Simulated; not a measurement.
# SnPt: enthalpy against pressure

SnPt, P6_3/mmc, a = 4.124 Å, c = 5.439 Å. The structure is a COD entry; whether it is the stable form wasn't checked. The program: PBEsol, PAW, 420 eV, Γ-centred 12×12×8 mesh on 4 atoms, Gaussian smearing 0.10 eV; no spin polarisation. Cell and atoms are relaxed at each pressure, and no other structure is tried, so the rows at high pressure may lie past a change of phase. y is the enthalpy over the state at zero pressure; there V0 = 20.029 Å³/atom. The pressures are the targets, met within 0.03 GPa.

| P (GPa) | y (eV/atom) |
| --- | --- |
| -2.0 | -0.2518 |
| 0.0 | 0.0000 |
| 2.0 | 0.2483 |
| 5.0 | ? |
| 10.0 | 1.2123 |
| 20.0 | 2.3637 |
| 40.0 | 4.5347 |

Task: Fit y = c1 P + c2 P² + c3 P³ to the other rows, say what c1 and c2 mean, and predict the missing value.

Result: Least squares on the rows shown. y = 0.12483 P − 0.00037894 P² + 2.3085×10⁻⁶ P³. Since dH/dP = V, c1 is V0: 0.12483 eV/GPa × 160.2 = 19.998 Å³ against 20.029; c2 = −V0/(2B0) gives B0 = 165 GPa, where a Birch–Murnaghan fit to the volumes of the same runs (not shown) gives 146 GPa: a cubic over this range folds the higher terms into c2. At P = 5.0 the fit asked for gives 0.6150 eV/atom. The run gave 0.6150 eV/atom, the same to the digits shown.

Spin–orbit coupling is left out, which can shift energies with elements as heavy as these.

Cost: 7 of the runs behind this (inputs of 4 atoms) took 83 s to 2.1 min of wall time each (median 1.7 min), on one thread of Arm Neoverse N1 or Arm Neoverse V2. For example: PBEsol cell relaxation, 83 s. Launch command: `dft run input.yaml --threads 1 --pin off --max-ram 2560MiB --backend cpu --events-out ev --progress --plain --runs-dir out`. The hosts were shared, so the times are rough. The program was a development build.
